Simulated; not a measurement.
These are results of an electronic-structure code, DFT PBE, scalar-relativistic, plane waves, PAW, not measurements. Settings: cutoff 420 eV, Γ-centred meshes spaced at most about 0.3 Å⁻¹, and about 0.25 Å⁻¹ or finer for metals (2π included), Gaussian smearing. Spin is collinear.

All energies are static (0 K, no zero-point motion).

Two forms of CrTe2 were relaxed alike.

A. (parallel moments up to 3.8 μB, small opposite ones on other atoms) Space group P4/mmm (No. 123), tetragonal, a = 4.623 Å, c = 3.812 Å. Cr is surrounded by 8 Te at 3.00 Å; Te is surrounded by 4 Cr at 3.00 Å, 4 Te at 3.27 Å and 2 Te at 3.81 Å.

B. (parallel moments up to 2.7 μB, with smaller opposite ones on Te) Space group P-3m1 (No. 164), trigonal, a = 3.827 Å, c = 6.232 Å. Around Cr lie 6 Te at 2.70 Å; around Te lie 3 Cr at 2.70 Å.

Task: Which form is favoured at zero pressure, and by what margin per atom?

Result: B is lower, by 0.42 eV/atom. A has space group P4/mmm (No. 123), 27.2 Å³/atom and no gap on its mesh; B has the cadmium iodide type, space group P-3m1 (No. 164), 26.3 Å³/atom and no gap. Counting Te atoms around Cr (those within 1.25 times the shortest such distance or 1.15 times the sum of covalent radii), A has Cr 8 and B has Cr 6. Origin: A, invented; B, reached from a Materials Project cell.

Weakly bound directions are ill-defined at this level, which has no dispersion term (P-3m1), and this can change margins and order among such cells. Spin–orbit coupling, which can matter for Te, is left out. Another magnetic order may lie lower. Cells relaxed within their symmetry can be saddle points.
